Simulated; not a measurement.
**Two structures of AlPt under several functionals**

Plane-wave DFT with scalar-relativistic PAW potentials (420 eV, r2SCAN 500 eV). Each structure was relaxed within its symmetry at each level.
A. P4/mmm, 2 atoms in the computed cell, a = 3.015 Å, c = 3.152 Å; sites (symmetry × multiplicity) Al 4/mmm × 1, Pt 4/mmm × 1
B. P2_13, 8 atoms in the computed cell, a = 4.869 Å; sites (symmetry × multiplicity) Al .3. × 4, Pt .3. × 4
(cells at PBEsol)

Q: Does the choice of functional change which is lower?

A:
| level | E(B) − E(A) (meV/atom) | V(A) (Å³/atom) | V(B) (Å³/atom) |
| --- | --- | --- | --- |
| PBEsol | -115 | 14.33 | 14.42 |
| r2SCAN | -126 | 14.41 | 14.51 |

No: at every level B is lower; the difference varies by 11 meV/atom between levels.

Spin–orbit coupling is left out, which can shift energies with elements as heavy as these.

Time and hardware: 4 timed runs behind this (inputs of 2 to 8 atoms) took 79 s to 2.1 min of wall time each, on 1 to 2 threads of various Arm Neoverse and Intel Xeon processors (where recorded). Some hosts were shared, so the times are rough. The program was a development build.
